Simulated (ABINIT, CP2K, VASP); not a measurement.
SnO: equilibrium volume by level of theory

The structure is tetragonal, space group P4/nmm (No. 129). Conventional cell: a = 3.814 Å, b = 3.814 Å, c = 4.887 Å, α = 90.00°, β = 90.00°, γ = 90.00°. Sn (site symmetry 4mm) has 4 O at 2.23 Å as nearest neighbours. Around O (site symmetry -4m2) lie 4 Sn at 2.23 Å.

The cell is a database's computed one, not the measured one.

| rung | level | program and potentials | cutoff (eV) | k mesh | smearing | equilibrium volume (Å³/atom) | notes |
| --- | --- | --- | --- | --- | --- | --- | --- |
| LDA | LDA | ABINIT, JTH PAW LDA v2.0 | 626 | 6 × 6 × 5 | fermi-dirac 0.05 | 16.43 | 10 valence electrons an atom on average |
| LDA | LDA | CP2K, GTH_POTENTIALS Sn GTH-PADE-q4, O GTH-PADE-q6; TZVP-MOLOPT-PBE-GTH basis | - | 5 × 5 × 4 | fermi-dirac 0.05 | 16.68 | atomic basis; 5 valence electrons an atom on average |
| LDA | LDA | VASP, LDA PAW files O, Sn_d, 600 eV | 600 | 6 × 6 × 6 | gaussian 0.02 | 16.36 | 10 valence electrons an atom on average |
| GGA | PBEsol | ABINIT, JTH PAW PBE v2.0 | 626 | 5 × 5 × 4 | fermi-dirac 0.05 | 17.25 | potentials made for PBE; 10 valence electrons an atom on average |
| GGA | PBEsol | ABINIT, PseudoDojo NC SR PBEsol v0.4.1 standard | 1143 | 5 × 5 × 4 | fermi-dirac 0.05 | 17.33 | 10 valence electrons an atom on average |
| GGA | PBEsol | VASP, PBE PAW files O, Sn_d, 600 eV | 600 | 6 × 6 × 6 | gaussian 0.02 | 17.05 | potentials made for PBE; 10 valence electrons an atom on average |
| non-local van der Waals functional | BEEF-vdW | VASP, PBE PAW files O, Sn_d, 600 eV | 600 | 7 × 7 × 6 | fermi-dirac 0.05 | 19.74 | potentials made for PBE; 10 valence electrons an atom on average |
| non-local van der Waals functional | optB88-vdW | VASP, PBE PAW files O, Sn_d, 600 eV | 600 | 7 × 7 × 6 | fermi-dirac 0.05 | 18.27 | potentials made for PBE; 10 valence electrons an atom on average |

Task: relaxation of cell and atoms. All rows: no spin polarisation. Smearing widths are in eV. Meshes differ between rows, which moves values too. Meshes are those of the run's cell of 4 atoms unless a note names another. Relaxations start from the cell shown or near it and stop with a little pressure left. Runs on faulty files, with rough fits or with known faults for this quantity aren't shown. No row holds spin-orbit coupling.

By rung: LDA 16.36 to 16.43; GGA 17.05 to 17.33; non-local van der Waals functional 18.27 to 19.74; LDA in atomic bases 16.68 (Å³/atom).

The equilibrium volume of SnO grows from LDA through PBEsol to optB88-vdW and then BEEF-vdW, and the ranges for LDA and PBEsol don't overlap despite the scatter between programs. LDA's smallest volumes fit its usual overbinding, which PBEsol's gradient corrections weaken. SnO is probably especially sensitive to this choice because it is layered: the Sn(II) lone pair, of mixed Sn s, Sn p and O p character, points into the gap between layers, where bonding is weak and the lattice soft.

Non-local correlation adds attraction, yet both functionals containing it give larger volumes than PBEsol. The exchange paired with it therefore matters as much as the dispersion term itself. The step from 18.27 to 19.74 Å³/atom, at matching potentials, cutoff and mesh, comes from the functional, and probably reflects the more repulsive exchange in BEEF-vdW. Volumes alone don't show how much of the expansion opens the interlayer gap and how much stretches the Sn–O bonds within the layers.

Wall time of the runs with 4 atoms in the input: LDA cell relaxation in ABINIT, 8.1 min on one thread; PBEsol cell relaxation in ABINIT (2 runs), 5.6 to 25 min each on one thread. They ran on various Arm Neoverse and Intel Xeon processors. The times give a sense of scale, and aren't a controlled comparison. The hosts were shared with other jobs.
